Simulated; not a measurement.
# RbTeAu, settings compared

Run with:

```bash
dft run input.yaml --threads 1 --pin off --max-ram 2560MiB --backend cpu --events-out ev --progress --plain --runs-dir out
```

The input file (plane waves):

```yaml
crystal:
  lattice:
    - [6.03328, 0.0, 0.0]
    - [0.0, 5.161219, 0.0]
    - [0.0, 0.0, 7.323077]
  atoms:
    - { symbol: Te, position: [0.25, 0.0, 0.2965] }
    - { symbol: Te, position: [0.75, 0.0, 0.7035] }
    - { symbol: Au, position: [0.0, 0.0, 0.0] }
    - { symbol: Au, position: [0.5, 0.0, 0.0] }
    - { symbol: Rb, position: [0.25, 0.5, 0.7073] }
    - { symbol: Rb, position: [0.75, 0.5, 0.2927] }
  symmetry: { tolerance: 0.0003 }
kpoints:
  mp_grid: { grid: [3, 4, 3], shift: [0, 0, 0] }
magnetization:
  spin_polarized: false
scf:
  occupations: { method: gaussian, width: 0.0658 }
hamiltonian:
  pseudopotentials: { kind: paw }
  xc: r2scan
basis:
  ecutwfc: 500
output:
  forces: true
  stress: true
  eigenvalues: true
  write_density: true
  write_potential: true
  elf: true
  volumetric_format: npy
```

Origin of the cell: a database entry, scaled a little.

Output of this run (shortened):

```
Pseudopotentials: kind: paw
Pseudopotential: Te, paw, valence charge 16, recommended cutoff 500 eV (meta_gga), Te.paw
Pseudopotential: Au, paw, valence charge 19, recommended cutoff 500 eV (meta_gga), Au.paw
Pseudopotential: Rb, paw, valence charge 9, recommended cutoff 500 eV (meta_gga), Rb.paw
Functional definition: r2SCAN
  exchange = r2scan_x(k0 = k0, k1 = k1, a1 = a1)
  correlation = r2scan_c
Crystal: 6 atoms, lattice volume = 228.034 Å³
Basis set: ecut = 500 eV, 5823 PW (Γ), exchange–correlation on 180×160×216 points (64 copies of the dense FFT grid, shifted against one another)
Bands: 53, of which v1, the nominal top of the filled ones, is band 44 counted from 1 (43 counted from 0)
Symmetry: 8 space group operations
[… 11 lines left out …]
Initial density: superposition of atomic densities (neutral atoms: chi_scale 0, normalization atom), corrected by the library's trained network
Functional: x = r2scan, c = r2scan; τ floored in thin density (d = 2e-4 eV/Å³)
SCF iter   1: F=—  HF=-46877.330067 eV  Δρ=5.78e-3  dr2=8.66e-2  dr2_τ=3.35e-2  defer=3
SCF iter   2: F=—  HF=-46877.343287 eV  Δρ=2.06e-3  dr2=3.91e-3  dr2_τ=3.65e-3  defer=34
SCF iter   3: F=—  HF=-46877.344915 eV  Δρ=1.12e-3  dr2=1.30e-3  dr2_τ=1.61e-4  defer=34
SCF iter   4: F=—  HF=-46877.345425 eV  Δρ=1.18e-4  dr2=3.34e-5  dr2_τ=1.49e-6  defer=34
SCF iter   5: F=—  HF=-46877.345448 eV  Δρ=3.36e-5  dr2=4.40e-6  dr2_τ=2.55e-7  defer=34
SCF iter   6: F=—  HF=-46877.345450 eV  Δρ=9.60e-6  dr2=3.13e-7  dr2_τ=1.04e-8  defer=34
SCF iter   7: F=-46877.345450 eV  HF=-46877.345450 eV  Δρ=2.78e-6  dr2=2.25e-8  dr2_τ=1.72e-9
SCF 1 converged in 7 iterations: F = -46877.345450 eV  dr2 = 2.25e-8
SCF converged after 7 iterations
Free energy (F): -46877.345450 eV
Harris-Foulkes:  -46877.345450 eV  (|F-HF|=2.49e-8)
Internal energy: -46877.345450 eV  (E = F + TS)
E sigma→0 (E₀):  -46877.345450 eV
Fermi energy:    6.910236 eV
--- Per-component energies (eV) ---
  E_band       = -1705.064616
  E_kinetic    = 1958.584361
  E_local      = -11933.769269  (includes V_loc(G=0)·N_el)
  E_nonlocal   = -125.808351
  E_hartree    = 5537.345851
  E_xc         = -915.537985
  E_vxc        = -1140.210787  (∫ρ·V_xc dr)
  E_paw        = -34106.608224  (= ΣΔE_a)
  E_vpaw       = -1612.219259  (= ΣTr[D̂ρ^β])
  E_aug_tail   = 0.001415  (compensation charges beyond the density's cutoff)
  E_vtau       = 73.660766  (kinetic-family band-sum trace: ∫τ·v_τ [+ j·A + Jᵃ·Aᵃ] dr)
  E_ewald      = -7291.476458
  E_core_change = -0.076791  (= ΣΔE_core)
  E_smearing   = -0.000000  (= −TS)
  Σ components = -46877.345450   (vs F -46877.345450, Δ=0.00e0)
--- Forces (eV/Å), atoms counted from 1 ---
  atom   1  Te     0.000000     0.000000    -0.275375
  atom   2  Te     0.000000     0.000000     0.275375
  atom   3  Au    -0.000000     0.000000     0.000000
  atom   4  Au     0.000000     0.000000     0.000000
  atom   5  Rb     0.000000     0.000000     0.048810
  atom   6  Rb     0.000000     0.000000    -0.048810
  max |Σ_I F_I| component: 0.0 eV/Å
--- Stress (GPa, compression-positive) ---
       -0.754542       0.000000       0.000000
        0.000000      -0.335265       0.000000
        0.000000       0.000000      -1.054650
  P = ⅓ Tr σ = -0.7148 GPa (-7.148 kbar)
```

The same input was run again with these changes:

1. `scf.eigensolver.kind` default → davidson; `basis.precision` default → f64; `scf.algorithm` default → density_mixing
2. `scf.eigensolver.kind` default → davidson; `scf.initial_density.chi_scale` default → 0.1; `magnetization` { spin_polarized: false } → { spin_polarized: true } (starts: small); typed moments: Te1 0.2, Te2 0.2, Au3 0.2, Au4 0.2, Rb5 0.2, Rb6 0.2
3. `scf.occupations.method` gaussian → tetrahedron_uncorrected; `scf.occupations.width` 0.0658 → default; `basis.ecutwfc` 500 → "600 eV"
4. `scf.occupations` { method: gaussian, width: 0.0658 } → default; `scf.max_iter` default → 80

```json
{"run": "base", "end": "converged", "SCF iterations": "7", "P (GPa)": "-0.71", "max force component (eV/Å)": "0.275", "moment (μB)": "–", "ΔE(σ→0) (meV/atom)": "0"}
{"run": "1", "end": "converged", "SCF iterations": "8", "P (GPa)": "-0.71", "max force component (eV/Å)": "0.275", "moment (μB)": "–", "ΔE(σ→0) (meV/atom)": "0.00"}
{"run": "2", "end": "converged", "SCF iterations": "18", "P (GPa)": "-0.71", "max force component (eV/Å)": "0.275", "moment (μB)": "0.00", "ΔE(σ→0) (meV/atom)": "0.00"}
{"run": "3", "end": "converged", "SCF iterations": "7", "P (GPa)": "-0.72", "max force component (eV/Å)": "0.276", "moment (μB)": "–", "ΔE(σ→0) (meV/atom)": "-0.80"}
{"run": "4", "end": "input refused", "SCF iterations": "0", "P (GPa)": "–", "max force component (eV/Å)": "–", "moment (μB)": "–", "ΔE(σ→0) (meV/atom)": "–"}
```

Energies are compared only where functional, datasets, charge and starting cell are the same.

Caveats of the base run: no spin-orbit coupling, though heavy elements are present.

Run 2: a starting moment was lost.

The base run took 28 s on 1 thread of Arm Neoverse V1, on a shared host, peak memory 0.9 GiB, from the program's own first density.
